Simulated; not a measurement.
**HfBe2: straining the crystal, equal strain of all cell vectors**

One table from this session's results is given with a row withheld; the runs are named, their logs left out.

Method: DFT PBE, scalar-relativistic, plane waves, PAW.

## The starting structure

Symmetry: P6/mmm, No. 191, hexagonal system. Conventional cell: a = 3.776 Å, b = 3.776 Å, c = 3.188 Å, α = 90.00°, β = 90.00°, γ = 120.00°. Hf (site symmetry 6/mmm) is surrounded by 12 Be at 2.70 Å. Be (site symmetry -6m2) has 3 Be at 2.18 Å as nearest neighbours.

Coordinates:

```
Hf Be
1.0
     3.77649    0.00000    0.00000
    -1.88824    3.27053    0.00000
     0.00000    0.00000    3.18825
Hf Be
1 2
Direct
  0.00000 0.00000 0.00000
  0.33333 0.66667 0.50000
  0.66667 0.33333 0.50000
```

It goes back to an entry of the Materials Project, which need not be the stable form.

It is the result of an earlier relaxation at this level (volume 13.13 Å³/atom; gap on the mesh: none (metal)).

Set-up of the first run:

Input file input.yaml:

```yaml
crystal:
  lattice:
    - [3.7764861413, 0.0, 0.0]
    - [-1.8882430706, 3.2705329354, 0.0]
    - [0.0, 0.0, 3.188246309]
  atoms:
    - { symbol: Hf, position: [0.0, 0.0, 0.0] }
    - { symbol: Be, position: [0.3333333333, 0.6666666667, 0.5] }
    - { symbol: Be, position: [0.6666666667, 0.3333333333, 0.5] }
basis:
  ecutwfc: 420
kpoints:
  mp_grid: { grid: [15, 15, 14] }
hamiltonian:
  xc: pbe
scf:
  occupations: { method: gaussian, width: 0.1 }
output:
  forces: true
  stress: true
  eigenvalues: true
```

Among the steps run: Reference cell for the strains; At -2.0 %; Strain +2.0 %; Strain -4.0 %; At +4.0 %; Strain -6.0 %; The cell strained by +6.0 %.

One table of the session follows, with a row left open; its other results are not shown here.

It belongs to the step «Energy and stress against strain (a metal throughout)». Lengths are those of the vectors of the cell that was run; stresses in GPa:

| strain (%) | ΔE (meV/atom) | a (Å) | b (Å) | c (Å) |
| --- | --- | --- | --- | --- |
| -6.0 | 197.3 | 3.550 | 3.550 | 2.997 |
| -4.0 | ? | ? | ? | ? |
| -2.0 | 19.4 | 3.701 | 3.701 | 3.124 |
| +0.0 | 0.0 | 3.776 | 3.776 | 3.188 |
| +2.0 | 17.9 | 3.852 | 3.852 | 3.252 |
| +4.0 | 67.6 | 3.928 | 3.928 | 3.316 |
| +6.0 | 144.0 | 4.003 | 4.003 | 3.380 |

**Question.** Estimate the row for strain (%) = -4.0.

Worked estimate for «ΔE (meV/atom)». A straight line through the neighbours (-6.0, 197.3) and (-2.0, 19.4) gives 197.3 + (19.4 − 197.3) × (-4.0 + 6.0) / (-2.0 + 6.0) = 108.4; a parabola fitted to 3 rows on both sides gives 85.2.

**Answer.** ΔE (meV/atom): 82.6; a (Å): 3.625; b (Å): 3.625; c (Å): 3.061. In «ΔE (meV/atom)» the line misses by +25.8 and the parabola by +2.6.

ΔE is over the unstrained cell. Stress in GPa, positive in compression, on the Cartesian axes of the input. 

Wall time of the runs with 3 atoms in the input: PBE single point (7 runs), 6.2 to 7.9 s each; PBE cell relaxation, 20 s. They ran on one thread (processor not recorded). This isn't a like-for-like benchmark. The program was a development build.
